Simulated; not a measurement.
## Point defect: Re on a W site in WSe₂

Level of theory: DFT PBE+D3(BJ), scalar-relativistic, plane waves, PAW. Run with 420 eV cutoff, 3×3×2 k-mesh, shifted by half a step, Gaussian smearing of 0.01 eV, collinear spin.

Host crystal, relaxed:

```xyz
6
Lattice="3.2790 0.0000 0.0000 -1.6395 2.8397 0.0000 0.0000 0.0000 12.7928" Properties=species:S:1:pos:R:3 pbc="T T T"
W     1.6395    0.9466    3.1984
W     0.0000    1.8932    9.5944
Se    0.0000    1.8932    4.8827
Se    1.6395    0.9466   11.2787
Se    0.0000    1.8932    1.5141
Se    1.6395    0.9466    7.9101
```

Supercell of 24 atoms, rows in host cell vectors: 2 0 0; -2 -2 0; 0 0 -1. Atoms relax at the host's cell from a start displaced at random by 0.05 Å near the defect, so other minima may exist. The cell is small, so energies carry finite-size errors of tenths of an eV. The host's Kohn–Sham gap is 0.87 eV. Atoms are taken from and returned to the elements' standard states. Charged cells are corrected for image charges with the computed static dielectric tensor (mean 13.2) and aligned with the host's potential at far atoms (alignment terms reach 0.07 eV; the program doubts the alignment in some charges, where it is up to 0.07 eV). No band-filling term is added, and the Fermi level counts from the host's valence band top.

Spin-orbit coupling is left out, which matters for the bands and energies of heavy elements. Starting moments were lost in some runs.

Defect: Re on a W site set at (0.667, 0.333, 0.250) of the host cell. Before relaxation its nearest neighbours are 6 Se at 2.53 Å.

| charge | E_f at the valence band top (eV) | over the neutral state (eV) | moment (μB) | largest move (Å) | atoms near the site |
| --- | --- | --- | --- | --- | --- |
| +1 | 0.76 | -0.61 | 0.00 | 0.02 | 6 Se at 2.52 Å |
| 0 | 1.37 | 0.00 | 0.03 | 0.03 | 4 Se at 2.52 Å, 2 Se at 2.53 Å |
| -1 | 2.29 | 0.91 | 0.22 | 0.23 | 2 Se at 2.50 Å, 2 Se at 2.56 Å, 2 Se at 2.57 Å, 2 W at 2.91 Å |

Among the charges computed the stable one is +1 at the valence band top, changing to 0 at 0.61 eV. In charge -1 the extra carrier would gain by moving to a band edge of the host, so it isn't bound in the gap. In charge 0, -1 the cell has partly filled bands: a level of the defect may be part filled, the carrier may sit in the host's bands, or levels may cross between the k points, so transitions that involve it are doubtful. Fractional moments come from partly filled bands of the small cell.

Wall time of the runs with 24 atoms in the input, where recorded: PBE+D3(BJ) single point, 4.4 s; PBE+D3(BJ) relaxation (3 runs), 2.8 to 15 min each. They ran on 4 threads of Intel Xeon 6975P-C (Granite Rapids). Launch command: `dft run input.yaml --threads 4 --pin off --max-ram 10240MiB --backend cpu --events-out ev --progress --plain --runs-dir out`. The times give a sense of scale, and aren't a controlled comparison. The machines were shared, and the program was a development build.
